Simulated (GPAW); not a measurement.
Runs of GPAW 26.7.0 on SrFeO3. The structure is cubic, space group Pm-3m (No. 221). Conventional cell: a = 3.829 Å, b = 3.829 Å, c = 3.829 Å, α = 90.00°, β = 90.00°, γ = 90.00°. Sr (site symmetry m-3m) is surrounded by 12 O at 2.71 Å. Fe (site symmetry m-3m) is surrounded by 6 O at 1.91 Å. O (site symmetry 4/mmm) has 2 Fe at 1.91 Å as nearest neighbours. The cell is a database's computed one.

| task | level | potentials or basis | spin | U | k mesh | band path | band points | gap on the mesh (eV) | pressure (GPa) | moment (μB) |
| --- | --- | --- | --- | --- | --- | --- | --- | --- | --- | --- |
| band structure | PBEsol+U | PAW data sets generated in the run's folder for this functional, pw | collinear, ferromagnetic start | Fe d U = 1 eV | 6 × 6 × 6 | GXMGRX,MR | 60 | - | -0.6 | 3.83 |
| single point | PBEsol | PAW data sets generated in the run's folder for this functional, pw | off | - | 5 × 5 × 5 | - | - | none | -9.1 | - |
| band structure | PBEsol+U | PAW data sets generated in the run's folder for this functional, pw | collinear, ferromagnetic start | Fe d U = 4 eV | 6 × 6 × 6 | GXMGRX,MR | 60 | - | 3.7 | 4.08 |
| band structure | PBEsol+U | PAW data sets generated in the run's folder for this functional, pw | collinear, ferromagnetic start | Fe d U = 6 eV | 6 × 6 × 6 | GXMGRX,MR | 60 | - | 6.6 | (a) |
| single point | PBEsol | PAW data sets generated in the run's folder for this functional, pw | collinear, ferromagnetic start | - | 7 × 7 × 7 | - | - | none | -4.0 | (b) |
| band structure | PBEsol+U | PAW data sets generated in the run's folder for this functional, pw | collinear, ferromagnetic start | Fe d U = 2 eV | 6 × 6 × 6 | GXMGRX,MR | 60 | - | 1.3 | 4.01 |
| single point | PBEsol | PAW data sets generated in the run's folder for this functional, pw | collinear, ferromagnetic start | - | 5 × 5 × 5 | - | - | none | -4.7 | 3.10 |
| band structure | PBEsol+U | PAW data sets generated in the run's folder for this functional, pw | collinear, ferromagnetic start | Fe d U = 3 eV | 6 × 6 × 6 | GXMGRX,MR | 60 | - | 2.5 | 4.07 |
| band structure | PBEsol+U | PAW data sets generated in the run's folder for this functional, pw | collinear, ferromagnetic start | Fe d U = 8 eV | 6 × 6 × 6 | GXMGRX,MR | 60 | - | 10.1 | 4.25 |
| band structure | PBEsol | PAW data sets generated in the run's folder for this functional, pw | collinear, ferromagnetic start | - | 6 × 6 × 6 | GXMGRX,MR | 60 | - | -3.6 | 3.36 |

Alike in all rows: cell as given; cutoff (eV) 800; smearing fermi-dirac 0.05 eV.

Question: Fill in the values left out.

Answer: (a) 4.16; (b) 3.31.

Caveats: a cell with one magnetic atom can't hold antiferromagnetic order, which such compounds often take (some runs); semilocal functionals often make such compounds metallic where correlation or magnetic order opens a gap, which also shifts bond lengths (some runs).

A k mesh can miss the band edges, and the runs leave out spin-orbit coupling on Sr.

A gap of «none» marks a metal or a gap under the smearing width.

Runs at the PBE level aren't shown here.

Wall time of the runs with 5 atoms in the input: PBEsol single point (3 runs), 20 to 72 s each on one thread of Arm Neoverse V2; PBEsol+U band structure (6 runs), 86 to 93 s each on one thread of AMD EPYC 9R45 (Zen 5); PBEsol band structure, 1.7 min on one thread of AMD EPYC 9R45 (Zen 5). Each time covers all that its run computed. The hosts were shared, so the times are rough.
